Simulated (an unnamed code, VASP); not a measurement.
## CaF2 in VASP and in the unnamed code

Contents of INCAR:

```
SYSTEM = CaF2
PREC = Accurate
ENCUT = 520
EDIFF = 1E-7
ISMEAR = -1
SIGMA = 0.1034
LREAL = Auto
LASPH = .TRUE.
NELM = 100
ALGO = Fast
ISIF = 2
LWAVE = .FALSE.
LCHARG = .TRUE.
GGA = PE
LELF = .TRUE.
LVHAR = .TRUE.
NBANDS = 87
```

KPOINTS

```
Automatic mesh
0
G
  4 4 4
  0 0 0
```

Contents of POSCAR:

```
CaF2
1.0
   -5.5821767837      2.7910883919      2.7910883919
   -2.7910883919      5.5821767837     -2.7910883919
   -5.5821767837     -2.7910883919     -2.7910883919
Ca F
6 12
Direct
    0.9942702268      0.0061552047      0.9952574205
    0.1862117096      0.6819571484      0.4998283393
    0.5002168636      0.0349774162      0.4625282407
    0.3112245407      0.3708079816      0.9844983971
    0.8831702454      0.3169715791      0.5057292162
    0.6786035705      0.6937429448      0.9903478359
    0.1879402977      0.9733111203      0.6024234904
    0.2757283742      0.7221371335      0.1291805309
    0.6673399486      0.0078454628      0.1071125743
    0.2628490403      0.3696073364      0.6651567668
    0.9535111679      0.3493887435      0.1166008247
    0.8030678242      0.6831322684      0.6594500004
    0.3520090408      0.0204053464      0.8907875986
    0.5783490484      0.5449100221      0.4355830839
    0.8353788903      0.0311261398      0.4480547049
    0.6691774733      0.3183075822      0.8333165547
    0.2054931545      0.3416297148      0.3312261848
    0.0382942748      0.6892006203      0.9055026515
```

Input for the unnamed code:

```yaml
crystal:
  lattice:
    - [-5.5821767837, 2.7910883919, 2.7910883919]
    - [-2.7910883919, 5.5821767837, -2.7910883919]
    - [-5.5821767837, -2.7910883919, -2.7910883919]
  atoms:
    - { symbol: Ca, position: [0.9942702268, 0.0061552047, 0.9952574205] }
    - { symbol: Ca, position: [0.1862117096, 0.6819571484, 0.4998283393] }
    - { symbol: Ca, position: [0.5002168636, 0.0349774162, 0.4625282407] }
    - { symbol: Ca, position: [0.3112245407, 0.3708079816, 0.9844983971] }
    - { symbol: Ca, position: [0.8831702454, 0.3169715791, 0.5057292162] }
    - { symbol: Ca, position: [0.6786035705, 0.6937429448, 0.9903478359] }
    - { symbol: F, position: [0.1879402977, 0.9733111203, 0.6024234904] }
    - { symbol: F, position: [0.2757283742, 0.7221371335, 0.1291805309] }
    - { symbol: F, position: [0.6673399486, 0.0078454628, 0.1071125743] }
    - { symbol: F, position: [0.2628490403, 0.3696073364, 0.6651567668] }
    - { symbol: F, position: [0.9535111679, 0.3493887435, 0.1166008247] }
    - { symbol: F, position: [0.8030678242, 0.6831322684, 0.6594500004] }
    - { symbol: F, position: [0.3520090408, 0.0204053464, 0.8907875986] }
    - { symbol: F, position: [0.5783490484, 0.5449100221, 0.4355830839] }
    - { symbol: F, position: [0.8353788903, 0.0311261398, 0.4480547049] }
    - { symbol: F, position: [0.6691774733, 0.3183075822, 0.8333165547] }
    - { symbol: F, position: [0.2054931545, 0.3416297148, 0.3312261848] }
    - { symbol: F, position: [0.0382942748, 0.6892006203, 0.9055026515] }
basis:
  ecutwfc: 420
kpoints:
  mp_grid: { grid: [4, 4, 4] }
hamiltonian:
  xc: pbe
scf:
  occupations: { method: fermi_dirac, width: 0.1034 }
output:
  forces: true
  stress: true
  eigenvalues: true
  populations: true
```

Alike in both runs: task single point; functional PBE; k mesh 4 × 4 × 4; occupations fermi-dirac, width 0.1034 eV; no spin polarisation.

|  | VASP | unnamed code |
| --- | --- | --- |
| version | VASP 6.6.1 | unnamed code |
| potentials or method | VASP PAW PBE potentials, release 64 (Ca_sv, F) | scalar-relativistic, plane waves, PAW |
| plane-wave cutoff (eV) | 520 | 420 |
| valence electrons in the cell | 144 | 144 |

VASP gave:

* gap on the k mesh at the Fermi level (eV): 5.77
* least direct gap on the mesh (eV): 5.78
* pressure (GPa): 3.0
* largest component of the traceless stress (GPa): 0.75
* rms of the force components (eV/Å): 0.696

Q: Which values does the unnamed code return?

A: gap on the k mesh at the Fermi level (eV): 5.79; least direct gap on the mesh (eV): 5.80; pressure (GPa): 2.7; largest component of the traceless stress (GPa): 0.61; rms of the force components (eV/Å): 0.677.

Atom by atom the forces differ by 0.028 eV/Å (rms over components). With one functional, cell and mesh, what is left measures potentials, basis and numerics.

Caveats: forces of over 1 eV/Å show positions far from the minimum, so gaps and moduli don't describe the material at rest. A k mesh can miss the band edges. Expect the measured gap to be larger: semilocal functionals such as PBE lack the derivative discontinuity.

How long it took:

- unnamed code: 12 s of wall time on 4 threads (processor not recorded), started by `dft run input.yaml --threads 4 --pin off --max-ram 5120MiB --backend cpu --events-out ev --progress --plain --runs-dir out`.

Each time is that of a single run on a host shared with other jobs, which can slow it. A time includes anything else that the run computed. The unnamed code was a development build. These times show the scale of the cost.
